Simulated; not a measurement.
**NaFeO2, relaxation**

The input file (plane waves):

```yaml
crystal:
  lattice:
    - [10.2448488, 2.87294426, 0.0]
    - [0.80565912, -2.87294426, 0.0]
    - [4.71959484, 1.32351083, 2.54992941]
  atoms:
    - { symbol: Na, position: [0.0, 0.0, 0.0] }
    - { symbol: Na, position: [0.5, 0.5, 0.0] }
    - { symbol: Fe, position: [0.0, 0.5, 0.5] }
    - { symbol: Fe, position: [0.5, 0.0, 0.5] }
    - { symbol: O, position: [0.222, 0.0, 0.222] }
    - { symbol: O, position: [0.722, 0.5, 0.222] }
    - { symbol: O, position: [0.278, 0.5, 0.778] }
    - { symbol: O, position: [0.778, 0.0, 0.778] }
kpoints:
  mp_grid: { grid: [4, 6, 7], shift: [0, 0, 0] }
magnetization:
  spin_polarized: true
scf:
  occupations: { method: fermi_dirac }
  lower_state_search: "off"
hamiltonian:
  pseudopotentials: { kind: paw }
  xc: pbe
basis:
  ecutwfc: 420
  fft_grid_basis: typed
relax:
  max_steps: 80
  f_tol: 0.03
output:
  forces: true
  stress: true
  eigenvalues: true
  bader: true
  populations: true
  elf: true
  write_potential: true
  volumetric_format: npy
  dos:
    e_range: [-12, 8]
    de: 0.05
    projected: { site_lists: { Fe: [Fe], Na: [Na], O: [O] } }
checkpoint:
  read: saved_state
```

Run with:

```bash
dft run input.yaml --threads 2 --pin off --max-ram 4096MiB --backend cpu --events-out ev --progress --plain --runs-dir out
```

Origin of the cell: a database entry, scaled a little.

The smearing width isn't typed, so it takes its default of 0.1 eV.

The saved state is a converged single point of the same cell, with its larger moments on Fe3 up, Fe4 up.

Excerpt of the output:

```
SCF iter   1: F=—  HF=-14203.394212 eV  Δρ=2.06e-2  dr2=5.66e-2  dr2_m=2.00e-2  M=1.994 μB ∫|m|=2.032 μB
SCF iter   2: F=—  HF=-14203.711505 eV  Δρ=1.46e-2  dr2=2.85e-2  dr2_m=9.78e-3  M=1.995 μB ∫|m|=2.036 μB
SCF iter   3: F=—  HF=-14204.187914 eV  Δρ=1.51e-3  dr2=4.71e-3  dr2_m=2.87e-5  M=1.995 μB ∫|m|=2.044 μB
SCF iter   4: F=—  HF=-14204.188722 eV  Δρ=4.27e-4  dr2=2.37e-4  dr2_m=1.25e-5  M=1.995 μB ∫|m|=2.044 μB
SCF iter   5: F=—  HF=-14204.189197 eV  Δρ=2.27e-4  dr2=7.31e-5  dr2_m=3.21e-6  M=1.995 μB ∫|m|=2.045 μB
SCF iter   6: F=—  HF=-14204.184172 eV  Δρ=1.11e-4  dr2=1.84e-5  dr2_m=1.05e-6  M=1.995 μB ∫|m|=2.046 μB
SCF iter   7: F=—  HF=-14204.184185 eV  Δρ=3.47e-5  dr2=2.20e-6  dr2_m=1.75e-7  M=1.995 μB ∫|m|=2.047 μB
SCF iter   8: F=—  HF=-14204.184187 eV  Δρ=1.13e-5  dr2=3.13e-7  dr2_m=9.00e-9  M=1.995 μB ∫|m|=2.047 μB
SCF iter   9: F=—  HF=-14204.184187 eV  Δρ=6.25e-6  dr2=1.99e-7  dr2_m=1.93e-9  M=1.995 μB ∫|m|=2.047 μB
SCF iter  10: F=-14204.184187 eV  HF=-14204.184187 eV  Δρ=2.13e-6  dr2=2.15e-8  dr2_m=4.14e-10  M=1.995 μB ∫|m|=2.047 μB
relax step   1: F+E_penalty+E_count = -14204.184187 eV  Δ(F+E_penalty+E_count) = +0.000e0 eV  max|allowed force component| = 1.780e0 eV/Å  Δτ_max = 0.0000 Å  (10 SCF iters, accepted)
relax step   2: F+E_penalty+E_count = -14204.508997 eV  Δ(F+E_penalty+E_count) = -3.248e-1 eV  max|allowed force component| = 8.767e-1 eV/Å  Δτ_max = 0.0581 Å  (7 SCF iters, dr2 threshold 1.00e-4 eV, accepted)
relax step   3: F+E_penalty+E_count = -14204.614088 eV  Δ(F+E_penalty+E_count) = -1.051e-1 eV  max|allowed force component| = 2.385e-2 eV/Å  Δτ_max = 0.0588 Å  (7 SCF iters, dr2 threshold 4.80e-5 eV, accepted)
relax step   4: F+E_penalty+E_count = -14204.614090 eV  Δ(F+E_penalty+E_count) = -1.855e-6 eV  max|allowed force component| = 2.367e-2 eV/Å  Δτ_max = 0.0000 Å  (6 SCF iters, accepted)
SCF 4 converged in 6 iterations: F = -14204.614090 eV  dr2 = 1.82e-8
SCF converged after 6 iterations
Magnetization: 2.0008 μB (38.0004 up, 35.9996 down)
Absolute magnetization: 2.0699 μB (∫|ρ↑−ρ↓|, with the PAW one-centre terms)
Spin contamination: 0.0294 ħ² per cell (⟨S²⟩ above its minimum at these occupations)
Per-site moments (μB) at R_I (Å): [(-4.018e-6, 0.980137), (-4.018e-6, 0.980137), (0.879027, 0.819235), (0.879027, 0.819235), (0.016255, 0.819235), (0.016255, 0.819235), (0.016255, 0.819235), (0.016255, 0.819235)]
Free energy (F): -14204.614090 eV
Harris-Foulkes:  -14204.614090 eV  (|F-HF|=1.39e-8)
Internal energy: -14204.423936 eV  (E = F + TS)
E sigma→0 (E₀):  -14204.519013 eV
Entropy (-TS):   -0.190154 eV (-23.769 meV/atom)
Fermi energy:    10.690519 eV
--- Per-component energies (eV) ---
  E_band       = -974.090996
  E_kinetic    = 1635.349564
  E_local      = -9105.094585  (includes V_loc(G=0)·N_el)
  E_nonlocal   = 860.981483
  E_hartree    = 3611.571798
  E_xc         = -607.900184
  E_vxc        = -779.219946  (∫ρ·V_xc dr)
  E_paw        = -3885.363185  (= ΣΔE_a)
  E_vpaw       = -809.255012  (= ΣTr[D̂ρ^β])
  E_aug_tail   = 0.011817  (compensation charges beyond the density's cutoff)
  E_ewald      = -6713.980644
  E_smearing   = -0.190154  (= −TS)
  Σ components = -14204.614090   (vs F -14204.614090, Δ=0.00e0)
--- Forces (eV/Å), atoms counted from 1 ---
  atom   1  Na     0.000000    -0.000000    -0.000000
  atom   2  Na     0.000000     0.000000    -0.000000
  atom   3  Fe    -0.000000     0.000000    -0.000000
  atom   4  Fe     0.000000     0.000000     0.000000
  atom   5  O     -0.023670    -0.006638    -0.004169
  atom   6  O     -0.023670    -0.006638    -0.004169
  atom   7  O      0.023670     0.006638     0.004169
  atom   8  O      0.023670     0.006638     0.004169
  max |Σ_I F_I| component: 3.47e-18 eV/Å
--- Stress (GPa, compression-positive) ---
       -2.852453       1.153784       0.709484
        1.153784      -6.643251       0.198960
        0.709483       0.198960      -6.899336
  P = ⅓ Tr σ = -5.4650 GPa (-54.650 kbar)
--- Relaxed structure (4 steps of the walk, 4 accepted, 0 SCFs on fresh bases) ---
  F+E_penalty+E_count = -14204.614090 eV   max|allowed force component| = 2.367e-2 eV/Å
  atoms:
    - { symbol: Na, position: [-1.120e-19, 0.0, 2.551e-19] }
    - { symbol: Na, position: [0.5, 0.5, 2.551e-19] }
    - { symbol: Fe, position: [2.775e-17, 0.500000, 0.5] }
    - { symbol: Fe, position: [0.5, 5.123e-17, 0.500000] }
    - { symbol: O, position: [0.229405, -6.277e-18, 0.229449] }
    - { symbol: O, position: [0.729405, 0.500000, 0.229449] }
    - { symbol: O, position: [0.270595, 0.5, 0.770551] }
    - { symbol: O, position: [0.770595, -5.778e-17, 0.770551] }
--- Löwdin populations: 8 sites ---
  site symbol       q [e]    m [muB]
     0     Na      8.2595     0.0010
     1     Na      8.2595     0.0010
     2     Fe     15.0026     0.9513
     3     Fe     15.0026     0.9513
     4      O      6.8010     0.0244
     5      O      6.8010     0.0244
     6      O      6.8010     0.0244
     7      O      6.8010     0.0244
  spilling = 0.003671 (of n_electrons = 74.000000)
--- Bader charges: 8 sites ---
  site symbol  charge [e]  shift [e]    m [muB]
     0     Na      0.8510     0.0006     0.0000
     1     Na      0.8510     0.0006     0.0000
     2     Fe      1.4114     0.0018     0.9582
     3     Fe      1.4114     0.0018     0.9582
     4      O     -1.1312     0.0006     0.0211
     5      O     -1.1312     0.0006     0.0211
     6      O     -1.1312     0.0006     0.0211
     7      O     -1.1312     0.0006     0.0211
  estimated error of the sums over rays = 3.5e-4 e
```

The starting structure.

Space group R-3m (No. 166); the run's cell has a = 10.640 Å, b = 2.984 Å, c = 5.525 Å, α = 90.00°, β = 27.48°, γ = 90.00°. Shortest distances: Fe–O 1.93 Å, O–O 2.45 Å, Na–O 2.46 Å, Na–Na 2.98 Å, Fe–Fe 2.98 Å, Fe–Na 3.14 Å.

After:

Space group R-3m (No. 166); the run's cell has a = 10.640 Å, b = 2.984 Å, c = 5.525 Å, α = 90.00°, β = 27.48°, γ = 90.00°. Shortest distances: Fe–O 1.99 Å, Na–O 2.38 Å, O–O 2.62 Å, Fe–Fe 2.98 Å, Na–Na 2.98 Å, Fe–Na 3.14 Å.

```yaml
Free_energy_lowered_by: 53.7 meV/atom
Final_pressure: -5.47 GPa
Relaxation_steps_listed: 4
Gap_on_the_mesh: none (metal)
Site_moments_at_the_end_small_spheres_which_read_low: Fe3 +0.9, Fe4 +0.9 μB
Total_moment: 2.00 μB
```

Caveats: the SCF threshold is looser than advised for a stress; the k mesh is coarse if the cell is a metal; the magnetic state was chosen at the start cell and may not be the lowest after relaxing; the relaxation held the start's symmetry, so the end may be a saddle point.

It ran for 2.1 min on 2 threads of Arm Neoverse V1, with other jobs on the host, peak memory 0.63 GiB, from a saved density.
